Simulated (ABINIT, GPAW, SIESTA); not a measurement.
One calculation of TePd, 3 ways

```xyz
4
Lattice="4.1521 0.0000 0.0000 -2.0760 3.5958 0.0000 0.0000 0.0000 5.6719" Properties=species:S:1:pos:R:3 pbc="T T T"
Te    2.0761    1.1986    4.2539
Te    0.0000    2.3972    1.4180
Pd    0.0000    0.0000    2.8359
Pd    0.0000    0.0000    0.0000
```

Alike in all runs: task single point; functional PBEsol; k mesh 7 × 7 × 5; occupations fermi-dirac, width 0.05 eV; no spin polarisation; no spin-orbit coupling. Pressure is positive in compression and, in plane waves, holds the error of the finite cutoff.

```
                                                                                      program and potentials  plane-wave cutoff (eV)                                                  notes  pressure (GPa)
SIESTA, files PseudoDojo sr-pbesol-0.4.1-standard, DZP (energy shift 0.003 Ry; two zetas on semicore shells)                       -  atomic basis; 17 valence electrons an atom on average            1.73
                                                             ABINIT, PseudoDojo NC SR PBEsol v0.4.1 standard                    1116                17 valence electrons an atom on average           -0.34
                                                           GPAW, PAW data sets generated for this functional                     600                11 valence electrons an atom on average           -1.10
```

The pressure spans -1.10 (GPAW, PAW data sets generated for this functional) to 1.73 GPa (SIESTA, files PseudoDojo sr-pbesol-0.4.1-standard, DZP (energy shift 0.003 Ry; two zetas on semicore shells)). Rows in atomic bases carry the error of their basis and grid, which can be large.

Differences between rows come from potentials, basis sets and numerical settings, since the functional is the same but for its coding. Runs on potential files found faulty are left out.

Wall-clock with 4 atoms in the input: PBEsol single point in GPAW, 74 s on one thread of Arm Neoverse V2. Time covers all that its run computed. The hosts were shared with other jobs, which can slow a run.
